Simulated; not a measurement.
# RbCl: Sr on a Rb site

Aim: make a Sr on a Rb site in a supercell of 32 atoms of RbCl, relax it, in the charges +1, 0, -1, and find its formation energy, moment and surroundings.

Program: an electronic-structure code. Level of theory: DFT PBEsol, scalar-relativistic, plane waves, PAW. These are calculated values, not measurements.

3 further runs of the same task are left out: 3 set aside as unsound or not needed.

## Step 1: The starting structure

It takes space group Fm-3m (No. 225, cubic). Conventional cell: a = 6.540 Å, b = 6.540 Å, c = 6.540 Å, α = 90.00°, β = 90.00°, γ = 90.00°. Rb (site symmetry m-3m) has 6 Cl at 3.27 Å as nearest neighbours. Cl (site symmetry m-3m) has 6 Rb at 3.27 Å as nearest neighbours.

Coordinates:

```cif
data_structure
_symmetry_space_group_name_H-M 'P 1'
_symmetry_Int_Tables_number 1
_cell_length_a 4.6247
_cell_length_b 4.6247
_cell_length_c 4.6247
_cell_angle_alpha 60.000
_cell_angle_beta 60.000
_cell_angle_gamma 60.000
_cell_volume 69.94
loop_
_atom_site_label
_atom_site_type_symbol
_atom_site_fract_x
_atom_site_fract_y
_atom_site_fract_z
_atom_site_occupancy
Rb1 Rb 0.00000 0.00000 0.00000 1
Cl1 Cl 0.50000 0.50000 0.50000 1
```

It goes back to an entry of the Materials Project.

It is the result of an earlier relaxation at this level (volume 34.97 Å³/atom; gap on the mesh: 4.90 eV).

The host's static dielectric tensor, from an earlier linear-response run, has a mean of 5.37.

The perfect supercell (rows 1 -3 1; -3 1 1; 1 1 -3 in vectors of this cell) comes from an earlier run at this level (32 atoms, E(σ→0) -68506.9151 eV, gap 5.38 eV on its own mesh).

## Step 2: Making the defect

The atom at (0.500, 0.250, 0.250) of the supercell is replaced. The other atoms start on their ideal sites. Its neighbours are 6 Cl at 3.27 Å.

## Step 3: Relaxing the defect, charge 0

File input.yaml:

```yaml
crystal:
  lattice:
    - [-6.540294645, 6.540294645, -6.540294645]
    - [6.540294645, -6.540294645, -6.540294645]
    - [-6.540294645, -6.540294645, 6.540294645]
  atoms:
    - { symbol: Sr, position: [0.5, 0.25, 0.25], spin: 0.143 }
    - { symbol: Rb, position: [0.25, 0.25, 0.5] }
    - { symbol: Rb, position: [0.0, 0.25, 0.75] }
    - { symbol: Rb, position: [0.75, 0.0, 0.25] }
    - { symbol: Rb, position: [0.75, 0.25, 0.0] }
    - { symbol: Rb, position: [0.5, 0.0, 0.5] }
    - { symbol: Rb, position: [0.25, 0.0, 0.75] }
    - { symbol: Rb, position: [0.0, 0.75, 0.25] }
    - { symbol: Rb, position: [1.0, 1.0, 1.0] }
    - { symbol: Rb, position: [0.75, 0.75, 0.5] }
    - { symbol: Rb, position: [0.5, 0.75, 0.75] }
    - { symbol: Rb, position: [0.25, 0.5, 0.25] }
    - { symbol: Rb, position: [0.25, 0.75, 0.0] }
    - { symbol: Rb, position: [0.0, 0.5, 0.5] }
    - { symbol: Rb, position: [0.75, 0.5, 0.75] }
    - { symbol: Rb, position: [0.5, 0.5, 0.0] }
    - { symbol: Cl, position: [0.75, 0.25, 0.5], spin: 0.143 }
    - { symbol: Cl, position: [0.5, 0.25, 0.75] }
    - { symbol: Cl, position: [0.25, 0.25, 0.0], spin: 0.143 }
    - { symbol: Cl, position: [0.0, 0.0, 0.5] }
    - { symbol: Cl, position: [0.0, 0.25, 0.25] }
    - { symbol: Cl, position: [0.75, 0.0, 0.75] }
    - { symbol: Cl, position: [0.5, 0.0, 0.0], spin: 0.143 }
    - { symbol: Cl, position: [0.25, 0.75, 0.5] }
    - { symbol: Cl, position: [0.25, 0.0, 0.25], spin: 0.143 }
    - { symbol: Cl, position: [0.0, 0.75, 0.75] }
    - { symbol: Cl, position: [0.75, 0.75, 0.0] }
    - { symbol: Cl, position: [0.5, 0.5, 0.5], spin: 0.143 }
    - { symbol: Cl, position: [0.5, 0.75, 0.25] }
    - { symbol: Cl, position: [0.25, 0.5, 0.75] }
    - { symbol: Cl, position: [0.0, 0.5, 0.0] }
    - { symbol: Cl, position: [0.75, 0.5, 0.25], spin: 0.143 }
  host:
    lattice:
      - [0.0, 3.2701473225, 3.2701473225]
      - [3.2701473225, 0.0, 3.2701473225]
      - [3.2701473225, 3.2701473225, 0.0]
    atoms:
      - { symbol: Rb, position: [0.0, 0.0, 0.0] }
      - { symbol: Cl, position: [0.5, 0.5, 0.5] }
basis:
  ecutwfc: 420
  xc_grid: 2
kpoints:
  mp_grid: { grid: [2, 2, 2], shift: [0.5, 0.5, 0.5] }
hamiltonian:
  xc: pbesol
scf:
  occupations: { method: gaussian, width: 0.01 }
output:
  forces: true
  stress: false
  eigenvalues: true
  populations: true
  charged_corrections:
    defect_position: [0.5, 0.25, 0.25]
    epsilon: [[5.3665, 0.0, 0.0], [0.0, 5.3665, 0.0], [0.0, 0.0, 5.3665]]
magnetization:
  spin_polarized: true
relax:
  adjacent_minimum: "off"
  f_tol: 0.025
  max_steps: 45
```

Command:

```console
$ dft run input.yaml --threads 4 --pin off --max-ram 6144MiB --backend cpu --events-out ev --progress --plain --runs-dir out
```

Standard output, shortened:

```text
Warning: RAYON_NUM_THREADS=4 ignored (pool sized by the plan → 4); use --threads N
[...]
Pseudopotentials: kind: paw
Pseudopotential: Sr, paw, valence charge 10, recommended cutoff 420 eV (normal), Sr.paw
Pseudopotential: Rb, paw, valence charge 9, recommended cutoff 420 eV (normal), Rb.paw
Pseudopotential: Cl, paw, valence charge 7, recommended cutoff 420 eV (normal), Cl.paw
Functional definition: PBEsol
[...]
Crystal: 32 atoms, lattice volume = 1119.056 Å³
Basis set: ecut = 420 eV, 21769 PW (Γ), exchange–correlation on 160×160×160 points (8 copies of the dense FFT grid, shifted against one another)
Bands: 162, of which v1, the nominal top of the filled ones, is band 129 counted from 1 (128 counted from 0)
Symmetry: 48 space group operations
Space group: Im-3m (ITA 229), of the structure as read, at distance tolerance 1.0e-4 Å
Magnetic group: BNS 229.140 (UNI 1642), of the structure as read, at distance tolerance 1.0e-4 Å
k-points: 2 of 8
[...]
Starting moments: Σ|m| = 1.001 μB on 7 of 32 sites
[...]
SCF iter   1: F=—  HF=-68793.706080 eV  |F-HF|=—  |Δ(HF+E_count)|=         —  Δρ=2.13e-2 (↑2.13e-2 ↓2.02e-2)  dr2=3.48e1  dr2_m=2.84e-2  M=0.495 μB ∫|m|=0.497 μB  β_m=0.30  ethr=3.10e-3  ⟨swp⟩=12.0  Hψ=3685  notcnv=0  defer=24
[...]
spin=Collinear: Resta preconditioning applied to the charge; magnetization (m = ρ↑ − ρ↓) channel mixes plain (no charge-response kernel on spin).
[...]
spin-set hold released at iteration 7 (site moments contracting): the magnetisation degrees of freedom join the quasi-Newton model from the next iteration; the mixer history was flushed
[...]
relax step   1: F+E_penalty+E_count = -68780.76813939 eV  Δ(F+E_penalty+E_count) = +0.000e0 eV  max|allowed force component| = 4.677e-1 eV/Å  Δτ_max = 0.0000 Å  (11 SCF iters, dr2 threshold 1.56e-5 eV, accepted)
[...]
Starting moments: Σ|m| = 1.001 μB on 7 of 32 sites; this step starts from the density that it was given
[...]
spin=Collinear: Resta preconditioning applied to the charge; magnetization (m = ρ↑ − ρ↓) channel mixes plain (no charge-response kernel on spin).
[...]
SCF iter   6: F=-68781.185581 eV  HF=-68781.185581 eV  |F-HF|=2.46e-7  |Δ(HF+E_count)|=   2.23e-5  Δρ=7.65e-6 (↑7.65e-6 ↓7.01e-6)  dr2=3.15e-6  dr2_m=2.97e-8  M=0.500 μB ∫|m|=0.514 μB  ethr=5.32e-9  ⟨swp⟩=13.0  Hψ=3662  notcnv=0
```

## Step 4: The log goes on: Sr on a Rb site (a), charge +0, atoms relaxed at the host's cell

Output, continued, shortened:

```text
[...]
relax step   2: F+E_penalty+E_count = -68781.18558118 eV  Δ(F+E_penalty+E_count) = -4.174e-1 eV  max|allowed force component| = 3.932e-1 eV/Å  Δτ_max = 0.1506 Å  (6 SCF iters, dr2 threshold 1.37e-5 eV, accepted)
[...]
relax step   3: F+E_penalty+E_count = -68781.46214282 eV  Δ(F+E_penalty+E_count) = -2.766e-1 eV  max|allowed force component| = 2.753e-2 eV/Å  Δτ_max = 0.1904 Å  (7 SCF iters, dr2 threshold 9.66e-6 eV, accepted)
[...]
relax step   4: F+E_penalty+E_count = -68781.46307558 eV  Δ(F+E_penalty+E_count) = -9.328e-4 eV  max|allowed force component| = 1.232e-3 eV/Å  Δτ_max = 0.0103 Å  (6 SCF iters, accepted)
SCF converged after 6 iterations
Magnetization: 0.5000 μB (128.7500 up, 128.2500 down)
Absolute magnetization: 0.5115 μB (∫|ρ↑−ρ↓|, with the PAW one-centre terms)
Spin contamination: 0.0001 ħ² per cell (⟨S²⟩ above its minimum at these occupations)
[...]
Free energy (F): -68781.463076 eV
[...]
E sigma→0 (E₀):  -68781.462111 eV
Entropy (-TS):   -0.001928 eV (-0.060 meV/atom)
Fermi energy:    6.300684 eV
[...]
--- Forces (eV/Å), atoms counted from 1 ---
  atom   1  Sr    -0.00000000     0.00000000     0.00000000
  atom   2  Rb    -0.00000000    -0.00086738     0.00086738
  atom   3  Rb    -0.00000000    -0.00000000     0.00000000
  atom   4  Rb    -0.00086738     0.00086738     0.00000000
  atom   5  Rb    -0.00000000     0.00086738    -0.00086738
  atom   6  Rb    -0.00086738    -0.00000000     0.00086738
  atom   7  Rb     0.00086738     0.00086738     0.00000000
  atom   8  Rb    -0.00000000     0.00000000     0.00000000
[...]
--- Band table (eV) ---
[...]
```

## Step 5: The output, continued: Sr on a Rb site (a), charge +0, atoms relaxed at the host's cell

The log, continued, shortened:

```text
[...]
--- Relaxed structure (4 steps of the walk, 4 accepted, 0 SCFs on fresh bases) ---
  F+E_penalty+E_count = -68781.46307558 eV   max|allowed force component| = 1.232e-3 eV/Å
  atoms:
    - { symbol: Sr, position: [0.5, 0.25, 0.24999999999999997] }
    - { symbol: Rb, position: [0.24939305924075844, 0.24999999999999997, 0.5006069407592415] }
    - { symbol: Rb, position: [0.0, 0.24999999999999994, 0.75] }
    - { symbol: Rb, position: [0.7506069407592415, -0.0006069407592415588, 0.24999999999999994] }
    - { symbol: Rb, position: [0.7506069407592415, 0.24999999999999994, -0.0006069407592415588] }
    - { symbol: Rb, position: [0.49999999999999994, -0.0006069407592415331, 0.5006069407592415] }
    - { symbol: Rb, position: [0.24939305924075839, -0.000606940759241531, 0.7487861184815169] }
    - { symbol: Rb, position: [0.0, 0.75, 0.24999999999999994] }
[...]
     4     Rb      8.2736     0.0242
     5     Rb      8.2736     0.0242
     6     Rb      8.2736     0.0242
     7     Rb      8.2781     0.0360
     8     Rb      8.2736     0.0242
     9     Rb      8.2736     0.0242
    10     Rb      8.2781     0.0360
    11     Rb      8.2736     0.0242
    12     Rb      8.2736     0.0242
    13     Rb      8.2736     0.0242
    14     Rb      8.2736     0.0242
    15     Rb      8.2736     0.0242
    16     Cl      7.7075     0.0039
    17     Cl      7.7152     0.0039
    18     Cl      7.7075     0.0039
    19     Cl      7.7157     0.0045
    20     Cl      7.7152     0.0039
    21     Cl      7.7157     0.0045
    22     Cl      7.7075     0.0039
    23     Cl      7.7157     0.0045
    24     Cl      7.7075     0.0039
    25     Cl      7.7152     0.0039
    26     Cl      7.7157     0.0045
    27     Cl      7.7075     0.0039
    28     Cl      7.7152     0.0039
    29     Cl      7.7157     0.0045
    30     Cl      7.7157     0.0045
    31     Cl      7.7075     0.0039
  spilling = 0.004342 (of n_electrons = 257.000000)
```

Wall time 76 s (4 threads of Arm Neoverse V1, shared host); peak memory 3.1 GiB.

The steps of the relaxation:

```
step  energy from step 1 (eV/cell)  largest force component (eV/Å)
   1                        0.0000                          0.4677
   2                       -0.4174                          0.3932
   3                       -0.6940                          0.0275
   4                       -0.6949                          0.0012
```

Step 1 is the start.

The largest move, 0.35 Å, is shared by several atoms, Cl28 among them.

Total moment 0.50 μB. The largest moments inside atomic spheres (μB): no single atom.

(Part 1 of 2 ends here.)
